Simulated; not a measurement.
Take a crystal in which Li has been replaced by Na on all its sites, with the cell rescaled by a rough guess (in some cases also distorted within its space group) and nothing relaxed:

```
CELL_PARAMETERS angstrom
1.52066 0.87795 4.97400
-1.52066 0.87795 4.97400
0.00000 -1.75591 4.97400
ATOMIC_POSITIONS crystal
Na 0.00000 0.00000 0.00000
Al 0.50000 0.50000 0.50000
O 0.22358 0.22358 0.22358
O 0.77642 0.77642 0.77642
```

Computed with DFT PBEsol, scalar-relativistic, plane waves, PAW.

Settings: cutoff 420 eV, Γ-centred mesh 9×9×9 on the computed 4-atom cell, Gaussian smearing of 0.02 eV; no spin polarisation.

Q: Will this cell want to expand or contract, and how hard?

A: The pressure is -2.5 GPa (positive in compression), so the cell would contract.

Q: Is it a metal on this mesh?

A: No: the gap is 3.71 eV, the least direct gap 4.12 eV.

Q: What is its energy against the elements in their standard states?

A: -2.454 eV/atom at this unrelaxed geometry, with the elements in the same functional.

An odd mesh misses points on the zone edge, so a gap read on it can be too wide.

Timing: 4 timed runs behind this needed 0.42 to 6 s of wall time each, on 1 to 4 threads (processor not recorded). Of these: PBEsol single point, 6 s on one thread. Launch command of the longest: `dft run input.yaml --threads 1 --pin off --max-ram 1331MiB --backend cpu --events-out ev --progress --plain --runs-dir out`. The program was a development build.
